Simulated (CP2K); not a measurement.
The system is ReSe2.

```
Re Se
1.0
     6.60650    0.00000    0.00000
    -3.25054    5.88107    0.00000
    -1.73319   -1.20207    6.38798
Re Se
4 8
Cartesian
  -1.4743 3.4930 3.2304
  3.0970 1.1860 3.1576
  1.4531 3.4964 3.2342
  0.1697 1.1826 3.1537
  -3.2875 4.8131 1.8595
  4.9103 -0.1341 4.5284
  -3.3100 2.8169 4.9698
  4.9327 1.8621 1.4181
  -0.0416 2.8296 4.9647
  1.6643 1.8494 1.4232
  0.0158 4.8131 1.8595
  1.6070 -0.1341 4.5284
```

Base run:

```yaml
Program: CP2K 2026.2
Functional: PBE
Dispersion: D4
Potentials_or_basis: POTENTIAL_UZH Re GTH-PBE-q15, Se GTH-PBE-q6; DZVP-MOLOPT-PBE-GTH basis
Density_cutoff: 6123 eV
k_mesh: 4 × 4 × 3
Occupations: fermi-dirac, width 0.05 eV
Spin: no spin polarisation
```

Its results: band gap on the k mesh 0.72 eV, indirect (least direct gap 0.91 eV); pressure 4.7 GPa; largest force 3.188 eV/Å.

Question: The run is repeated on the same cell with these changes: dispersion from D4 to none. What comes out?

Answer: Band gap on the k mesh 0.72 eV, indirect (least direct gap 0.91 eV); pressure 8.1 GPa; largest force 3.179 eV/Å.

Dispersion adds attraction, which lowers the pressure at fixed volume and, as a term added to the energy, leaves the levels alone.

Caveats: spin-orbit coupling is left out, which moves the levels of the heavy elements; an odd mesh through Γ misses points on the zone boundary, where band edges often lie; the basis of atomic orbitals isn't converged, which shifts pressures, moduli and gaps; forces of over 1 eV/Å show positions far from the minimum, so gaps and moduli don't describe the material at rest.

Wall time of the runs with 12 atoms in the input: PBE single point, 72 s; PBE+D4 single point, 73 s. They ran on one thread of AMD EPYC 9R45 (Zen 5). Launch command: `OMP_NUM_THREADS=1 cp2k.psmp -i rese2_scf.inp -o rese2_scf.out`. Each time covers all that its run computed. The hosts were shared with other jobs.
